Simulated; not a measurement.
# Sb2Au: hydrostatic pressure series

Level of theory: DFT PBE, scalar-relativistic, plane waves, PAW. (420 eV cutoff, 10×10×10 k-mesh, Gaussian smearing of 0.10 eV, no spin polarisation)

Reference structure (relaxed):

```
CELL_PARAMETERS angstrom
0.00000 3.44063 3.44063
3.44063 0.00000 3.44063
3.44063 3.44063 0.00000
ATOMIC_POSITIONS crystal
Sb 0.25000 0.25000 0.25000
Sb 0.75000 0.75000 0.75000
Au 0.00000 0.00000 0.00000
```

Cell and atoms are relaxed at each pressure within the symmetry of the start, at zero temperature, so transitions that lower the symmetry aren't seen. The k-mesh given is that at zero pressure and may differ at others. a, b and c are the lengths of the cell vectors above. ΔH is E + PV over the energy at zero pressure.

A cell with an odd number of electrons and no spin polarisation is a metal by construction and may be lower with spin. Spin–orbit coupling is left out, which can shift energies with elements as heavy as these.

```tsv
P (GPa)	V (Å³/atom)	V/V0	a (Å)	b (Å)	c (Å)	ΔH (eV/atom)
-3	28.48	1.049	4.944	4.944	4.944	-0.520
0	27.15	1.000	4.866	4.866	4.866	0.000
3	26.14	0.963	4.805	4.805	4.805	0.499
8	24.83	0.915	4.723	4.723	4.723	1.293
15	23.47	0.864	4.635	4.635	4.635	2.344
30	21.47	0.791	4.499	4.499	4.499	4.440
60	19.04	0.701	4.323	4.323	4.323	8.212
```

Cost: 7 of the runs behind this (inputs of 3 atoms) needed 16 to 28 s of wall time each (median 23 s), on one thread of Arm Neoverse V1 (where recorded). Of these: PBE cell relaxation, 28 s. Launch command of the longest: `dft run input.yaml --threads 1 --pin off --max-ram 2560MiB --backend cpu --events-out ev --progress --plain --runs-dir out`. Some hosts were shared, and the program was a development build.
